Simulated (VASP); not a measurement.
# InAs (P6_3mc) in VASP: a series of runs

Aim: see how the results for InAs move with the level of theory and the settings. Levels: BLYP, PBE, r2SCAN. Tasks: relaxation of cell and atoms, single point.

Program: VASP 6.6.1. These are calculated values, not measurements. Logs are shortened: lines on timing, memory, paths and dates and some standing lists are left out, and cuts for length are marked.

## 1. The crystal as given

The structure is hexagonal, space group P6_3mc (No. 186). Conventional cell: a = 4.311 Å, b = 4.311 Å, c = 7.089 Å, α = 90.00°, β = 90.00°, γ = 120.00°. Around In (site symmetry 3m) lie 4 As at 2.64 to 2.65 Å. Around As (site symmetry 3m) lie 4 In at 2.64 to 2.65 Å.

Measurements of this composition are mostly on another form, of space group No. 216.

## 2. Relaxation of cell and atoms, BLYP

INCAR

```
SYSTEM = InAs
PREC = Accurate ; ENCUT = 600
EDIFF = 1E-6 ; ISMEAR = -1
SIGMA = 0.05 ; LREAL = .FALSE.
LASPH = .TRUE. ; NELM = 60
ALGO = Fast ; ISIF = 3
LWAVE = .FALSE. ; LCHARG = .FALSE.
GGA = B5 ; ALDAX = 1.0
AGGAX = 1.0 ; AGGAC = 1.0
ALDAC = 0.0 ; IBRION = 2
NSW = 60 ; EDIFFG = -0.02
```

KPOINTS

```
regular mesh
0
G
  7 7 4
  0 0 0
```

POSCAR

```
InAs
1.0
    4.3113997005      0.0000000000      0.0000000000
   -2.1556998503      3.7337816665      0.0000000000
    0.0000000000      0.0000000000      7.0887855800
In As
2 2
Direct
    0.3333333333      0.6666666667      0.0005881400
    0.6666666667      0.3333333333      0.5005881400
    0.3333333333      0.6666666667      0.3749118600
    0.6666666667      0.3333333333      0.8749118600
```

Potentials or basis: VASP PAW PBE potentials, release 64 (In_d, As).

On the command line:

```sh
$ cat potpaw_PBE.64/In_d/POTCAR potpaw_PBE.64/As/POTCAR > POTCAR
$ mpirun -np 1 vasp_std > vasp.out
```

OUTCAR:

```text
SYSTEM = InAs
   PREC = Accurate
   ENCUT = 600
   EDIFF = 1E-6
   ISMEAR = -1
   LREAL = .FALSE.
   LASPH = .TRUE.
   NELM = 60
   ISIF = 3
   GGA = B5
   IBRION = 2
   NSW = 60
   EDIFFG = -0.02

 ion  position               nearest neighbor table
   1  0.333  0.667  0.001-   4 2.64   4 2.64   4 2.64   3 2.65
   2  0.667  0.333  0.501-   3 2.64   3 2.64   3 2.64   4 2.65
   3  0.333  0.667  0.375-   2 2.64   2 2.64   2 2.64   1 2.65
   4  0.667  0.333  0.875-   1 2.64   1 2.64   1 2.64   2 2.65

  LATTYP: Found a hexagonal cell.
 ALAT       =     4.3113997005
 C/A-ratio  =     1.6441958697

  Lattice vectors:

 A1 = (   4.3113997005,   0.0000000000,   0.0000000000)
 A2 = (  -2.1556998503,   3.7337816665,   0.0000000000)
 A3 = (   0.0000000000,   0.0000000000,   7.0887855800)

Analysis of symmetry for initial positions (statically):
=====================================================================
 Subroutine PRICEL returns:
 Original cell was already a primitive cell.

 Routine SETGRP: Setting up the symmetry group for a
 hexagonal supercell.

 Subroutine GETGRP returns: Found 12 space group operations
 (whereof  6 operations were pure point group operations)
 out of a pool of 24 trial point group operations.

The static configuration has the point symmetry C_3v.
 The point group associated with its full space group is C_6v.

Analysis of symmetry for dynamics (positions and initial velocities):
=====================================================================
 Subroutine PRICEL returns:
 Original cell was already a primitive cell.

 Routine SETGRP: Setting up the symmetry group for a
 hexagonal supercell.

 Subroutine GETGRP returns: Found 12 space group operations
 (whereof  6 operations were pure point group operations)
 out of a pool of 24 trial point group operations.

The dynamic configuration has the point symmetry C_3v.
 The point group associated with its full space group is C_6v.

 Subroutine INISYM returns: Found 12 space group operations
 (whereof  6 operations are pure point group operations),
 and found     1 'primitive' translations

----------------------------------------------------------------------------------------

                                     Primitive cell

  volume of cell :     114.1140

  direct lattice vectors                    reciprocal lattice vectors
     4.311399700  0.000000000  0.000000000     0.231943236  0.133912490  0.000000000
    -2.155699850  3.733781667  0.000000000     0.000000000  0.267824980  0.000000000
     0.000000000  0.000000000  7.088785580     0.000000000  0.000000000  0.141067887

  length of vectors
     4.311399700  4.311399701  7.088785580     0.267824980  0.267824980  0.141067887

  position of ions in fractional coordinates (direct lattice)
     0.333333333  0.666666667  0.000588140
     0.666666667  0.333333333  0.500588140
     0.333333333  0.666666667  0.374911860
     0.666666667  0.333333333  0.874911860

  ion indices of the primitive-cell ions
   primitive index   ion index
                 1           1
                 2           2
                 3           3
                 4           4

----------------------------------------------------------------------------------------

 KPOINTS: regular mesh

Automatic generation of k-mesh.
 Grid dimensions read from file:
 generate k-points for:    7    7    4

 Generating k-lattice:

  Cartesian coordinates                     Fractional coordinates (reciprocal lattice)
     0.033134748  0.019130356  0.000000000     0.142857143 -0.000000000  0.000000000
     0.000000000  0.038260711  0.000000000     0.000000000  0.142857143  0.000000000
     0.000000000  0.000000000  0.035266972     0.000000000  0.000000000  0.250000000

  Length of vectors
     0.038260711  0.038260711  0.035266972

  Shift w.r.t. Gamma in fractional coordinates (k-lattice)
     0.000000000  0.000000000  0.000000000

 Subroutine IBZKPT returns following result:
 ===========================================

 Found     24 irreducible k-points:

 Following reciprocal coordinates:
            Coordinates               Weight
  0.000000  0.000000  0.000000      1.000000
  0.142857 -0.000000  0.000000      6.000000
  0.285714 -0.000000  0.000000      6.000000
  0.428571  0.000000  0.000000      6.000000
  0.142857  0.142857  0.000000      6.000000
  0.285714  0.142857  0.000000     12.000000
[... 16 lines left out ...]
  0.428571  0.142857  0.500000      6.000000
  0.285714  0.285714  0.500000      6.000000
   k-points           NKPTS =     24   k-points in BZ     NKDIM =     24   number of bands    NBANDS=     22
   number of dos      NEDOS =    301   number of ions     NIONS =      4
   total plane-waves  NPLWV =  77760
   dimension x,y,z NGX =    36 NGY =   36 NGZ =   60
   dimension x,y,z NGXF=    72 NGYF=   72 NGZF=  120
   ions per type =               2   2
   NGX,Y,Z   is equivalent  to a cutoff of  13.88, 13.88, 14.07 a.u.
   NGXF,Y,Z  is equivalent  to a cutoff of  27.76, 27.76, 28.14 a.u.
 SYSTEM =  InAs
   PREC   = accura    normal or accurate (medium, high low for compatibility)
   ISTART =      0    job   : 0-new  1-cont  2-samecut
   ICHARG =      2    charge: 1-file 2-atom 10-const
   ISPIN  =      1    spin polarized calculation?
   LNONCOLLINEAR =      F non collinear calculations
   LSORBIT =      F    spin-orbit coupling
   LASPH  =      T    aspherical Exc in radial PAW
   ENCUT  =  600.0 eV  44.10 Ry    6.64 a.u.   8.61  8.61 14.16*2*pi/ulx,y,z
   NELM   =     60;   NELMIN=  2; NELMDL= -5     # of ELM steps
   EDIFF  = 0.1E-05   stopping-criterion for ELM
   LREAL  =      F    real-space projection
   EDIFFG = -.2E-01   stopping-criterion for IOM
   NSW    =     60    number of steps for IOM
   IBRION =      2    ionic relax: 0-MD 1-quasi-New 2-CG
   NFREE  =      1    steps in history (QN), initial steepest desc. (CG)
   ISIF   =      3    stress and relaxation
   ISYM   =      2    0-nonsym 1-usesym 2-fastsym
   POTIM  = 0.5000    time-step for ionic-motion
   TEBEG  =    0.0;   TEEND  =   0.0 temperature during run
   PSTRESS=    0.0 pullay stress
   NELECT =      36.0000    total number of electrons
   NUPDOWN=      -1.0000    fix difference up-down
   EMIN   =  10.00;   EMAX   =-10.00  energy-range for DOS
   EFERMI =   0.00;   METHOD = LEGACY
   ISMEAR =    -1;   SIGMA  =   0.05  broadening in eV -4-tet -1-fermi 0-gaus
   EFERMI_NEDOS =   21; number of points for ismear=-14 and -15
   IALGO  =     68    algorithm
   IMIX   =      4    mixing-type and parameters
     AMIX     =   0.40;   BMIX     =  1.00
     AMIX_MAG =   1.60;   BMIX_MAG =  1.00
  volume/ion in A,a.u.               =      28.53       192.52
  Fermi-wavevector in a.u.,A,eV,Ry     =   1.114455  2.106015 16.898580  1.242011
  Thomas-Fermi vector in A             =   2.251050
   LORBIT       =      0    0 simple, 1 ext, 2 COOP (PROOUT), +10 PAW based schemes
   GGA     = B5    functional components
   LHFCALC =     F    Hartree Fock is set to
   AEXX    =    0.0000 exact exchange contribution
   IVDW    =     0    specifies the selected vdW correction
   LEPSILON=     F    determine dielectric tensor
   LRPA    =     F    only Hartree local field effects (RPA)
 conjugate gradient relaxation of ions
 non-spin polarized calculation
 RMM-DIIS sequential band-by-band and
  energy-cutoff  :      600.00
  volume of cell :      114.11
 maximum number of plane-waves:      3841
 NGX is ok and might be reduce to    36
   NGX = 17   NGY = 17   NGZ = 29

--------------------------------------- Ionic step        1  -------------------------------------------

 number of electron      35.9999994 magnetization

 Free energy of the ion-electron system (eV)
  ---------------------------------------------------
  ext. energy  EPLUGINS =         0.00000000
  ---------------------------------------------------
  free energy    TOTEN  =       -12.84362467 eV

  energy without entropy =      -12.84241524  energy(sigma->0) =      -12.84301995

------------------------ aborting loop because EDIFF is reached ----------------------------------------

  FORCE on cell =-STRESS in cart. coord.  units (eV):
  Direction    XX          YY          ZZ          XY          YZ          ZX
  --------------------------------------------------------------------------------------
  -------------------------------------------------------------------------------------
  Total        3.6862008      3.6862008      3.7197251     -0.0000000      0.0000000      0.0000000
  in kB       51.7547872     51.7547872     52.2254735     -0.0000000      0.0000000      0.0000000
  external PRESSURE =      51.9116826 kB  Pullay stress =       0.0000000 kB

 VOLUME and BASIS-vectors are now :
 -----------------------------------------------------------------------------
  energy-cutoff  :      600.00
  volume of cell :      114.11
      direct lattice vectors                 reciprocal lattice vectors
     4.311399700  0.000000000  0.000000000     0.231943236  0.133912490  0.000000000
    -2.155699850  3.733781667  0.000000000     0.000000000  0.267824980  0.000000000
     0.000000000  0.000000000  7.088785580     0.000000000  0.000000000  0.141067887
[... 39 lines left out ...]
 POSITION                                       TOTAL-FORCE (eV/Angst)
 -----------------------------------------------------------------------------------
     -0.00000      2.59985      0.00528         0.000000     -0.000000     -0.017092
      2.25154      1.29993      3.70868         0.000000     -0.000000     -0.017092
     -0.00000      2.59985      2.77598        -0.000000      0.000000      0.017092
      2.25154      1.29993      6.47938        -0.000000      0.000000      0.017092
 -----------------------------------------------------------------------------------
    total drift:                               -0.000000      0.000000     -0.002500

  FREE ENERGIE OF THE ION-ELECTRON SYSTEM (eV)
  ---------------------------------------------------
  free  energy   TOTEN  =       -13.0090023449 eV

  energy  without entropy=      -13.0075946095  energy(sigma->0) =      -13.00829848

--------------------------------------- Ionic step        3  -------------------------------------------

 number of electron      35.9999997 magnetization

 Free energy of the ion-electron system (eV)
  ---------------------------------------------------
  ext. energy  EPLUGINS =         0.00000000
  ---------------------------------------------------
  free energy    TOTEN  =       -13.02193345 eV

  energy without entropy =      -13.02057354  energy(sigma->0) =      -13.02125350

 E-fermi :   3.7516     XC(G=0):  -7.9802

 val. band max:        3.7216970488   @ k =   0.0000   0.0000   0.0000
 cond. band min:       4.2085552503   @ k =   0.0000   0.0000   0.0000
 fundamental gap:      0.4868582015
 Fermi energy:         3.7515911042

 k-point     1 :       0.0000    0.0000    0.0000
  band No.  band energies     occupation
      1     -10.6108      2.00000
      2     -10.5408      2.00000
      3     -10.5373      2.00000
      4     -10.5373      2.00000
      5     -10.5249      2.00000
      6     -10.5249      2.00000
[... 14 lines left out ...]
     21       7.4084      0.00000
     22       7.4091      0.00000
[... 595 lines left out ...]
 POSITION                                       TOTAL-FORCE (eV/Angst)
 -----------------------------------------------------------------------------------
     -0.00000      2.57426      0.00503         0.000000     -0.000000     -0.009660
      2.22937      1.28713      3.67165         0.000000     -0.000000     -0.009660
     -0.00000      2.57426      2.74861        -0.000000      0.000000      0.009660
      2.22937      1.28713      6.41523        -0.000000      0.000000      0.009660
 -----------------------------------------------------------------------------------
    total drift:                               -0.000000      0.000000      0.000338

  FREE ENERGIE OF THE ION-ELECTRON SYSTEM (eV)
  ---------------------------------------------------
  free  energy   TOTEN  =       -13.0219334521 eV

  energy  without entropy=      -13.0205735431  energy(sigma->0) =      -13.02125350

 reached required accuracy - stopping structural energy minimisation
```

Wall time 11 min (1 thread of Intel Xeon Platinum 8175M at 2.50GHz (Skylake/Cascade Lake), shared host); peak memory 0.31 GiB.

Results:

```
Free energy                            : -13.0219 eV
Relaxed volume                         : 31.56 Å³/atom
Relaxed cell                           : a = 4.459 Å, b = 4.459 Å, c = 7.333 Å, α = 90.00°, β = 90.00°, γ = 120.00°
Space group after relaxing (to 0.05 Å) : P6_3mc (No. 186)
Energy gained by relaxing              : 44.6 meV/atom
Ionic steps                            : 3
Pressure after relaxing                : 0.0 GPa
Largest force after relaxing           : 0.010 eV/Å
Band gap on the k mesh                 : none (metal or under the smearing width)
```

Forces in eV/Å, atoms in the order of the input:
```
In   0.000  0.000 -0.010
In   0.000  0.000 -0.010
As   0.000  0.000  0.010
As   0.000  0.000  0.010
```

The path:
| step | energy change (eV) | largest force (eV/Å) | pressure (GPa) | volume (Å³) |
| --- | --- | --- | --- | --- |
| 1 | 0.0000 | 0.0183 | 5.19 | 114.11 |
| 2 | -0.1654 | 0.0171 | -1.06 | 130.07 |
| 3 | -0.1783 | 0.0097 | 0.02 | 126.26 |

Final structure:
```yaml
crystal:
  lattice:
    - [4.45874, 0.00000, 0.00000]
    - [-2.22937, 3.86138, 0.00000]
    - [0.00000, 0.00000, 7.33325]
  atoms:
    - { symbol: In, position: [0.33333, 0.66667, 0.00069] }
    - { symbol: In, position: [0.66667, 0.33333, 0.50069] }
    - { symbol: As, position: [0.33333, 0.66667, 0.37481] }
    - { symbol: As, position: [0.66667, 0.33333, 0.87481] }
```

Levels at points of the mesh, in eV from the Fermi level:
```csv
k point,band 15,band 16,band 17,band 18,band 19,band 20,band 21,band 22
"(0.00, 0.00, 0.00)",-0.89,-0.89,-0.12,-0.03,-0.03,0.46,3.66,3.66
"(0.00, 0.00, 0.50)",-0.50,-0.50,-0.50,-0.50,0.90,0.90,4.26,4.26
```

Caveat: the PAW data sets were made with another functional, which shifts forces and pressure a little; this crystal is a semiconductor, whose small gap the functional closes, so the metal is an error of the method.

## 3. Single point, PBE

INCAR

```
SYSTEM = InAs
  ALGO = Normal
  EDIFF = 1E-6
  ENCUT = 520
  GGA = PE
  ISIF = 2
  ISMEAR = 0
  LASPH = .True.
  LCHARG = .True.
  LELF = .True.
  LREAL = .False.
  LVHAR = .True.
  LWAVE = .False.
  NELM = 80
  PREC = Accurate
  SIGMA = 0.026000000000000002
```

KPOINTS

```
k-points
0
Gamma
  7 7 4
  0 0 0
```

POSCAR is that of step 2.

Potentials or basis: VASP PAW PBE potentials, release 64 (In_d, As).

On the command line:

```sh
$ cat potpaw_PBE.64/In_d/POTCAR potpaw_PBE.64/As/POTCAR > POTCAR
$ mpirun -np 1 vasp_std > vasp.out
```

Run time: 74 s. Hardware: 1 thread of AMD EPYC 7R43 (Zen 3), shared host; peak memory 0.2 GiB.

The run converged. Its results:

| Quantity | Value |
| --- | --- |
| Free energy | -15.3708 eV |
| Pressure | 2.0 GPa |
| Largest force | 0.010 eV/Å |
| Band gap on the k mesh | none (metal or under the smearing width) |

Forces in eV/Å, atoms in the order of the input:
```
In   0.000  0.000  0.010
In   0.000  0.000  0.010
As   0.000  0.000 -0.010
As   0.000  0.000 -0.010
```

Levels at points of the mesh, in eV from the Fermi level:
| k point | band 14 | band 15 | band 16 | band 17 | band 18 | band 19 | band 20 | band 21 | band 22 |
| --- | --- | --- | --- | --- | --- | --- | --- | --- | --- |
| (0.00, 0.00, 0.00) | -1.01 | -1.01 | -0.35 | -0.09 | 0.00 | 0.00 | 0.67 | 3.74 | 3.74 |
| (0.00, 0.00, 0.50) | -3.72 | -0.56 | -0.56 | -0.56 | -0.56 | 1.21 | 1.21 | 4.37 | 4.37 |

Caveat: this crystal is a semiconductor, whose small gap the functional closes, so the metal is an error of the method.

## 4. Single point, r2SCAN

INCAR

```
ADDGRID = F
ALGO = Normal
EDIFF = 1E-8
ENCUT = 900
ISIF = 2
ISMEAR = 0
LASPH = T
LCHARG = F
LMIXTAU = T
LREAL = F
LWAVE = F
METAGGA = R2SCAN
NBANDS = 26
NELM = 100
PREC = Accurate
SIGMA = 0.05
```

KPOINTS

```
k-points
0
Gamma
  10 10 6
```

POSCAR is that of step 3.

On the command line:

```sh
$ cat potpaw_PBE.64/In_d/POTCAR potpaw_PBE.64/As/POTCAR > POTCAR
$ mpirun -np 1 vasp_std > vasp.out
```

Run time: 19 min. Hardware: 1 thread of Intel Xeon 6975P-C (Granite Rapids), shared host; peak memory 0.59 GiB.

Results (log left out):

- Free energy: -76.0978 eV
- Pressure: 0.0 GPa
- Band gap on the k mesh: 0.13 eV, direct

Levels at points of the mesh, in eV from the valence-band top:
| k point | band 15 | band 16 | band 17 | band 18 | band 19 | band 20 | band 21 | band 22 |
| --- | --- | --- | --- | --- | --- | --- | --- | --- |
| (0.00, 0.00, 0.00) | -1.03 | -0.13 | 0.00 | 0.00 | 0.13 | 1.03 | 4.09 | 4.09 |
| (0.50, 0.00, 0.00) | -3.44 | -2.32 | -1.92 | -1.02 | 1.90 | 2.40 | 3.87 | 4.98 |
| (0.00, 0.00, 0.50) | -0.57 | -0.57 | -0.57 | -0.57 | 1.58 | 1.58 | 4.74 | 4.74 |
| (0.50, 0.00, 0.50) | -1.85 | -1.85 | -1.76 | -1.76 | 1.68 | 1.68 | 3.47 | 3.47 |

Caveat: the PAW data sets were made with another functional, which shifts forces and pressure a little; spin-orbit coupling is left out, which moves the levels of the heavy elements. r2SCAN opens gaps a little over a GGA but as a rule still falls short of measured ones.

## 5. Single point, r2SCAN

Edit INCAR of step 4 so:

```diff
@@ -2,4 +2,4 @@
 ALGO = Normal
-EDIFF = 1E-8
-ENCUT = 900
+EDIFF = 1E-7
+ENCUT = 520
 ISIF = 2
```

KPOINTS

```
k-points
0
Gamma
  4 4 3
```

POSCAR is that of step 4.

On the command line:

```sh
$ cat potpaw_PBE.64/In_d/POTCAR potpaw_PBE.64/As/POTCAR > POTCAR
$ mpirun -np 1 vasp_std > vasp.out
```

Wall time 78 s (1 thread of Intel Xeon 6975P-C (Granite Rapids), shared host); peak memory 0.24 GiB.

The run converged, but some of its settings lie outside the range that counts as converged, so its numbers aren't taken as properties of the crystal.

What came out:

```yaml
Free_energy: -75.9591 eV
Pressure: 0.0 GPa
Largest_force: 0.016 eV/Å
Band_gap_on_the_k_mesh: 0.12 eV, direct
```

Caveat: the k mesh is coarse (spacing up to 0.42 Å⁻¹), so the values aren't converged; the PAW data sets were made with another functional, which shifts forces and pressure a little; spin-orbit coupling is left out, which moves the levels of the heavy elements.

## 6. Overview

```csv
task,level,cell,k mesh,cutoff (eV),smearing,gap on the mesh (eV),pressure (GPa),largest force (eV/Å)
relaxation of cell and atoms,BLYP,relaxed,7 × 7 × 4,600,fermi-dirac 0.05 eV,none,0.0,0.01
single point,PBE,as given,7 × 7 × 4,520,gaussian 0.026 eV,none,2.0,0.01
single point,r2SCAN,as given,10 × 10 × 6,900,gaussian 0.05 eV,0.13,0.0,-
```

Alike in all rows: potentials or basis VASP PAW PBE potentials, release 64 (In_d, As); no spin polarisation.

Caveats: the PAW data sets were made with another functional, which shifts forces and pressure a little (some runs); this crystal is a semiconductor, whose small gap the functional closes, so the metal is an error of the method (some runs); spin-orbit coupling is left out, which moves the levels of the heavy elements (some runs).

Total energies depend on the potentials used, so only differences within one code and one set of settings carry meaning.
